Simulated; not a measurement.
NiPt (R-3m); field of 300 T on the spins.

```
CELL_PARAMETERS angstrom
1.35360 0.78150 4.22965
-1.35360 0.78150 4.22965
0.00000 -1.56300 4.22965
ATOMIC_POSITIONS crystal
Ni 0.00000 0.00000 0.00000
Pt 0.50000 0.50000 0.50000
```

The geometry is a structure from the Materials Project, held fixed and not relaxed.

Functional, mesh and filling: PBE, 12×12×12 k mesh, Fermi–Dirac smearing of 0.05 eV. PAW means the program on its default frozen-core files. Site moments are integrated in spheres about the atoms. Start moments (μB): Ni1 -0.8, Pt2 -0.2.

Iteration by iteration:

```
iteration  Harris–Foulkes energy less the last (meV)  density residual (eV)   M (μB)  ∫|m| (μB)
        1                                  -3543.841                3.3e+01  -0.2482     0.2729
        2                                   -738.933                2.9e+00  -0.7787     0.8063
        3                                   -279.166                3.1e+00  -0.4845     0.5279
        4                                    -36.721                1.4e+00  -0.8764     0.9185
        5                                    -39.554                8.0e-01  -0.6620     0.7156
        6                                     11.718                3.1e-02  -0.7803     0.8374
        7                                     14.455                9.7e-04  -0.8360     0.9092
        8                                     14.693                8.4e-04  -0.8631     0.9445
        9                                     11.440                1.0e-04  -0.8764     0.9635
       10                                      6.621                1.6e-04  -0.8883     0.9786
       11                                      0.630                2.2e-04  -0.9151     1.0171
       12                                     -1.318                2.3e-02  -0.9492     1.0600
       13                                      0.009                1.2e-04  -0.9312     1.0430
       14                                      0.002                2.2e-05  -0.9323     1.0449
       15                                     -0.004                2.7e-07  -0.9329     1.0461
       16                                      0.000                8.0e-07  -0.9329     1.0461
       17                                      0.000                8.4e-07  -0.9330     1.0461
       18                                      0.000                9.5e-09  -0.9328     1.0460
       19                                      0.000                8.0e-09  -0.9328     1.0460
       20                                      0.000                6.1e-11  -0.9329     1.0460
```

Site moments (μB): Ni1 -0.77, Pt2 -0.21. Cell moment -0.93 μB.

The runs typed with the search for lower states off end where their start leads. Spin–orbit coupling is left out although heavy atoms are present. None of this fixes the real material's magnetic order: only patterns that fit the cell were computed, at zero temperature, with a functional that can overstate moments.

Cost: the run behind this (2 atoms in its input) took 24 s (wall time) on one thread of Arm Neoverse V1, with a peak memory of 0.44 GiB. Command: `dft run input.yaml --threads 1 --pin off --max-ram 3072MiB --backend cpu --events-out ev --progress --plain --runs-dir out`. The host was shared, and the program was a development build.
